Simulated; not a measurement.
A plane-wave DFT run (scalar-relativistic PAW potentials unless the input names others): input and command.

```yaml
crystal:
  lattice:
    - [-2.574, 2.574, 2.104]
    - [2.574, -2.574, 2.104]
    - [2.574, 2.574, -2.104]
  atoms:
    - { symbol: Mn, position: [0.65997934, 0.15997934, 0.8199586801] }
    - { symbol: Mn, position: [0.15997934, 0.34002066, 0.5] }
    - { symbol: Mn, position: [0.34002066, 0.84002066, 0.1800413199] }
    - { symbol: Mn, position: [0.84002066, 0.65997934, 0.5] }
    - { symbol: B, position: [0.25, 0.25, 0.0] }
    - { symbol: B, position: [0.75, 0.75, 0.0] }
basis:
  ecutwfc: 420
kpoints:
  mp_grid: { grid: [12, 11, 13] }
hamiltonian:
  xc: pbe
scf:
  occupations: { method: gaussian, width: 0.1 }
  max_iter: 80
output:
  forces: true
  eigenvalues: true
  stress: true
```

```bash
dft run input.yaml --threads 1 --pin off --max-ram 2560MiB --backend cpu --events-out ev --progress --plain --runs-dir out
```

Abridged log:
```
Warning: crystal.symmetry: narrowed to the stabiliser of the k-point mesh — unitary ops 16 → 2; excluded 14 operations that carry a point of the 12×11×13 mesh (shift [0, 0, 0]) off the mesh (the run samples exactly the mesh kpoints.mp_grid names, as under crystal.symmetry.detect: false, and its converged state has the mesh's symmetry, not the crystal's; ε∞, the Born charges and the force constants of a linear response (`dielectric:` by the response, `phonons.method: dfpt`) are averaged over those of the crystal's operations that the state keeps within a tolerance, where `mesh_tensors`, `unaver ...
Basis set: ecut = 420 eV, 1079 PW (Γ), exchange–correlation on 60×60×60 points (8 copies of the dense FFT grid, shifted against one another)
Bands: 40, of which v1, the nominal top of the filled ones, is band 33 counted from 1 (32 counted from 0)
Symmetry: 2 space group operations
k-points: 859 of 1716
SCF iter   1: F=—  HF=-15909.443608 eV  |F-HF|=—  |Δ(HF+E_count)|=         —  Δρ=1.06e-2  dr2=2.24e-2  ethr=1.77e-3  ⟨swp⟩=5.8  Hψ=113212  notcnv=0
SCF iter   2: F=—  HF=-15909.436908 eV  |F-HF|=—  |Δ(HF+E_count)|=   6.70e-3  Δρ=3.84e-3  dr2=2.59e-3  ethr=3.39e-5  ⟨swp⟩=2.0  Hψ=73719  notcnv=0  defer=233
SCF iter   3: F=—  HF=-15909.436400 eV  |F-HF|=—  |Δ(HF+E_count)|=   5.08e-4  Δρ=1.17e-3  dr2=3.41e-4  ethr=3.93e-6  ⟨swp⟩=2.4  Hψ=49779  notcnv=0  defer=233
SCF iter   4: F=—  HF=-15909.436401 eV  |F-HF|=—  |Δ(HF+E_count)|=   8.44e-7  Δρ=3.93e-4  dr2=6.01e-5  ethr=5.17e-7  ⟨swp⟩=2.0  Hψ=46608  notcnv=0  defer=233
SCF iter   5: F=—  HF=-15909.436398 eV  |F-HF|=—  |Δ(HF+E_count)|=   2.80e-6  Δρ=9.68e-5  dr2=4.88e-6  ethr=9.10e-8  ⟨swp⟩=2.0  Hψ=46369  notcnv=0  defer=233
SCF iter   6: F=—  HF=-15909.436398 eV  |F-HF|=—  |Δ(HF+E_count)|=   8.04e-7  Δρ=2.17e-5  dr2=1.47e-7  ethr=7.40e-9  ⟨swp⟩=2.0  Hψ=51448  notcnv=0  defer=233
SCF iter   7: F=-15909.436398 eV  HF=-15909.436398 eV  |F-HF|=1.59e-8  |Δ(HF+E_count)|=   2.95e-9  Δρ=7.69e-6  dr2=1.95e-8  ethr=1.52e-10  ⟨swp⟩=6.4  Hψ=131673  notcnv=0
SCF 1 converged in 7 iterations: F = -15909.436398 eV  dr2 = 1.95e-8
SCF converged after 7 iterations
Free energy (F): -15909.436398 eV
Harris-Foulkes:  -15909.436398 eV  (|F-HF|=1.59e-8)
Internal energy: -15909.409430 eV  (E = F + TS)
E sigma→0 (E₀):  -15909.422914 eV
Entropy (-TS):   -0.026967 eV (-4.495 meV/atom)
Fermi energy:    18.473673 eV
--- Forces (eV/Å), atoms counted from 1 ---
  atom   1  Mn    -0.01135833    -0.01184723     0.00031746
  atom   2  Mn     0.00580588    -0.00687601    -0.00041201
  atom   3  Mn     0.01135833     0.01184723    -0.00031746
  atom   4  Mn    -0.00580588     0.00687601     0.00041201
  atom   5  B     -0.00034504     0.00004412    -0.00010431
  atom   6  B      0.00034504    -0.00004412     0.00010431
--- Stress (GPa, compression-positive) ---
      -16.625234       0.011334      -0.000513
        0.011335     -16.621553       0.001516
       -0.000513       0.001516     -17.160313
  P = ⅓ Tr σ = -16.8024 GPa (-168.024 kbar)
```

One setting here is unusual or wrong in general: a mesh that breaks the symmetry (kpoints.mp_grid.grid: [12, 12, 12] → [12, 11, 13]). For this cell it did little harm to the result: the run converged in 7 SCF iterations with an energy at zero smearing 0.05 meV/atom above the reference's, pressure -16.80 GPa, largest force 0.016 eV/Å, no gap on the mesh. The program drops the symmetry operations that the mesh breaks, which leaves more k-points to solve, 859 here. A reference run on usual settings, whose relaxation ended at this geometry, converged, and the end of its own relaxation has pressure -16.80 GPa, largest force 0.008 eV/Å, no gap on the mesh (its cell was held, or driven to that pressure on purpose).

Time: 100 s on 1 thread of Arm Neoverse V1, on a shared host, peak memory 1.4 GiB.